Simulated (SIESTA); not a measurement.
**ZrPbO3 under changes of volume**

One of the cells (14.912 Å³/atom); the others are scaled copies at fixed shape and fractional positions:

```
Pb Zr O
1.0
     4.20893    0.00000    0.00000
     0.00000    4.20893    0.00000
     0.00000    0.00000    4.20893
Pb Zr O
1 1 3
Cartesian
  2.1045 2.1045 2.1045
  0.0000 0.0000 0.0000
  0.0000 2.1045 0.0000
  0.0000 0.0000 2.1045
  2.1045 0.0000 0.0000
```

The cell is a database's computed one.

```yaml
Program: SIESTA 5.4.2
Functional: LDA
Potentials_or_basis: PseudoDojo 0.4 standard (LDA files)
Basis: DZP (energy shift 0.003 Ry; two zetas on semicore shells)
Grid_cutoff: 800 Ry
Energy_shift: 0.003 Ry
k_mesh: 4 × 4 × 4
Occupations: fermi-dirac, width 0.05 eV
Spin: no spin polarisation
```

```tsv
volume (Å³/atom)	energy over the lowest point (meV/atom)	pressure (GPa)	gap on the mesh (eV)
14.018	0.00	1.3	2.33
14.316	0.99	-2.3	2.26
14.614	8.48	-5.6	2.20
14.912	21.72	-8.6	2.14
15.211	40.17	-11.2	2.08
15.509	63.21	-13.5	2.03
15.807	?	?	?
```

Question: What does the run at 15.807 Å³/atom give?

Answer: Energy over the lowest point 90.42 meV/atom; pressure -15.7 GPa; gap on the mesh 1.97 eV.

Worked out: A Birch-Murnaghan fit of order 3 (a polynomial in V^(-2/3)) to the other rows has its minimum at 14.12 Å³/atom with B0 = V·E''(V) = 177 GPa and B' = 4.4. It gives 90.34 meV/atom at 15.807 Å³/atom, against the run's 90.42, and -dE/dV = -15.6 GPa, against -15.7. A straight line through the other rows of the gap, of slope -2.97 eV per unit of ln V, extrapolates to 1.97 eV, against the run's 1.97.

Energies are extrapolated to zero smearing.

Caveats: spin-orbit coupling is left out, which as a rule narrows the gap of such compounds by several tenths of an eV; the basis of atomic orbitals isn't converged, which shifts pressures, moduli and gaps.

A mesh can miss the band edges.

Cost: 7 timed runs behind this (LDA single point; inputs of 5 atoms) took 93 s to 2 min of wall time each (median 1.7 min), on one thread of Arm Neoverse V2. Launch command of the longest: `siesta ZrPbO3.fdf > ZrPbO3.out 2>&1`. The hosts were shared with other jobs.
